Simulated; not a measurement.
Th: eigenvalues along the path

```
Th
1.0
    -2.05500    2.05500    2.05500
     2.05500   -2.05500    2.05500
     2.05500    2.05500   -2.05500
Th
1
Direct
  0.00000 0.00000 0.00000
```

The cell comes from COD entry 9008553, which wasn't checked; take it as a given geometry.

Spin–orbit coupling is left out, though it moves levels of the heavy atoms by tenths of an eV or more.

All numbers below come from DFT, PBE, all-electron LAPW, scalar-relativistic.

The runs use a Γ-centred 13×13×13 k mesh, Fermi–Dirac smearing of 0.03 eV, basis error target 0.5 meV/atom, no spin polarisation.

Path points, in fractions of the reciprocal vectors: Γ (0.000, 0.000, 0.000), H (0.500, -0.500, 0.500), N (0.000, 0.000, 0.500), P (0.250, 0.250, 0.250). Levels in eV from the Fermi level; bands 10 to 16, counted from the lowest band of the run. The gap is zero.

```
# k(1/Å) point b10 b11 b12 b13 b14 b15 b16
0.000 Γ -16.57 -16.57 -16.57 -4.65 1.09 1.09 1.09
0.191 - -16.69 -16.62 -16.62 -4.32 0.74 0.74 0.89
0.382 - -17.00 -16.76 -16.76 -3.44 0.35 0.50 0.50
0.573 - -17.36 -16.97 -16.97 -2.26 -0.35 0.53 0.53
0.764 - -17.65 -17.22 -17.22 -1.17 -1.08 0.79 0.79
0.955 - -17.82 -17.47 -17.47 -1.71 -0.88 1.20 1.20
1.147 - -17.88 -17.68 -17.68 -2.20 -1.59 1.37 1.55
1.338 - -17.87 -17.81 -17.81 -2.50 -2.32 1.41 1.78
1.529 H -17.86 -17.86 -17.86 -2.60 -2.60 1.43 1.85
1.664 - -17.89 -17.84 -17.82 -2.53 -2.48 1.41 1.76
1.799 - -17.96 -17.77 -17.70 -2.32 -2.12 1.34 1.47
1.934 - -18.06 -17.66 -17.51 -2.02 -1.56 0.96 1.10
2.069 - -18.18 -17.53 -17.27 -1.78 -0.83 0.44 0.68
2.204 - -18.29 -17.40 -17.03 -1.87 -0.01 0.17 0.31
2.340 - -18.38 -17.28 -16.81 -2.27 -0.30 0.61 0.77
2.475 - -18.44 -17.20 -16.65 -2.62 -0.62 0.98 1.29
2.610 N -18.46 -17.17 -16.60 -2.76 -0.73 1.13 1.46
2.745 - -18.40 -17.15 -16.60 -2.73 -0.69 1.12 1.39
2.880 - -18.23 -17.09 -16.59 -2.66 -0.58 1.07 1.10
3.015 - -17.95 -17.00 -16.59 -2.65 -0.40 0.51 1.07
3.150 - -17.61 -16.88 -16.58 -2.88 -0.15 0.11 1.05
3.285 - -17.24 -16.76 -16.58 -3.41 0.11 0.14 1.05
3.420 - -16.90 -16.66 -16.57 -4.03 0.40 0.47 1.07
3.556 - -16.65 -16.59 -16.57 -4.48 0.78 0.82 1.08
3.691 Γ -16.57 -16.57 -16.57 -4.65 1.09 1.09 1.09
3.856 - -16.71 -16.58 -16.58 -4.40 0.70 0.70 1.12
4.022 - -17.07 -16.62 -16.62 -3.76 0.22 0.22 1.23
4.187 - -17.49 -16.71 -16.71 -2.89 -0.19 -0.19 1.39
4.353 - -17.86 -16.83 -16.83 -1.97 -0.43 -0.43 1.60
4.518 - -18.07 -16.99 -16.99 -1.08 -0.46 -0.46 1.82
4.684 - -18.08 -17.19 -17.19 -0.30 -0.30 -0.25 2.06
4.849 - -17.91 -17.39 -17.39 0.02 0.02 0.41 1.92
5.015 P -17.59 -17.59 -17.59 0.39 0.39 0.39 1.52
5.180 - -17.75 -17.75 -17.21 -0.54 0.64 0.64 1.62
5.346 - -17.87 -17.87 -16.92 -1.28 0.57 0.57 1.64
5.511 - -17.94 -17.94 -16.82 -1.46 0.08 0.08 1.60
5.677 - -17.96 -17.96 -16.94 -1.00 -0.64 -0.64 1.56
5.842 - -17.94 -17.94 -17.22 -1.40 -1.40 -0.05 1.53
6.008 - -17.91 -17.91 -17.54 -2.03 -2.03 0.96 1.52
6.173 - -17.88 -17.88 -17.78 -2.45 -2.45 1.40 1.70
6.339 H -17.86 -17.86 -17.86 -2.60 -2.60 1.43 1.85
7.663 P -17.59 -17.59 -17.59 0.39 0.39 0.39 1.52
7.758 - -17.76 -17.57 -17.40 0.07 0.16 0.75 1.61
7.854 - -17.93 -17.53 -17.22 -0.34 -0.20 1.09 1.75
7.949 - -18.08 -17.46 -17.05 -0.94 -0.41 1.35 1.83
8.045 - -18.22 -17.39 -16.90 -1.52 -0.56 1.46 1.66
8.140 - -18.32 -17.31 -16.77 -2.03 -0.66 1.46 1.49
8.236 - -18.40 -17.24 -16.68 -2.43 -0.71 1.29 1.48
8.331 - -18.45 -17.19 -16.62 -2.67 -0.73 1.17 1.47
8.427 N -18.46 -17.17 -16.60 -2.76 -0.73 1.13 1.46
```

The run behind this took 8.1 s (wall time) on one thread (processor not recorded). The program was a development build.
